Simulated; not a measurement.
BiO:

```
Bi O
1.0
     1.99990    1.15464    3.12233
    -1.99990    1.15464    3.12233
     0.00000   -2.30928    3.12233
Bi O
1 1
Direct
  0.00727 0.00727 0.00727
  0.26773 0.26773 0.26773
```

The cell comes from a database or a generator and needn't be the stable form of this composition.

| Property | Result |
| --- | --- |
| Program | unnamed code |
| Task | relaxation of cell and atoms |
| Functional | r2SCAN |
| Potentials or basis | built-in PAW |
| Cutoff | 500 eV (not typed: the program's choice for these potentials) |
| k mesh | 8 × 8 × 8 |
| Occupations | fermi-dirac, width 0.05 eV |
| Spin | no spin polarisation |

At the start: volume 21.63 Å³/atom.

Q: Where does the relaxation end?

A: It ends after 7 steps and the volume is 20.99 Å³/atom (-2.9 %); space group R3m (No. 160, to 0.05 Å).

Step by step:
```csv
step,energy change (eV),largest force (eV/Å),volume (Å³)
1,0.0000,0.0228,43.26
2,-0.0032,0.0403,41.44
3,-0.0072,0.0298,42.23
4,-0.0075,0.0251,42.20
5,-0.0084,0.0001,42.03
6,-0.0085,0.0016,41.98
7,-0.0081,0.0013,41.98
```

Final structure:
```yaml
crystal:
  lattice:
    - [2.00159, 1.15562, 3.02513]
    - [-2.00159, 1.15562, 3.02513]
    - [0.00000, -2.31124, 3.02513]
  atoms:
    - { symbol: Bi, position: [0.00202, 0.00202, 0.00202] }
    - { symbol: O, position: [0.27298, 0.27298, 0.27298] }
```

Caveat: the plane-wave basis is chosen anew once the cell has moved, so the energies of steps on either side of that aren't comparable; an odd number of electrons without spin polarisation forces a metal; a magnetic or distorted state may lie lower; the PAW data sets come from PBE, with cores solved anew for the run's functional, which leaves a small shift of forces and pressure.

Timing: the r2SCAN cell relaxation behind this (2 atoms in its input) needed 31 s of wall time on 2 threads of Arm Neoverse V2, with a peak memory of 0.5 GiB. The command was `dft run input.yaml --threads 2 --pin off --max-ram 5632MiB --backend cpu --events-out ev --progress --plain --runs-dir out`. The host was shared, so the time is rough. The program was a development build.
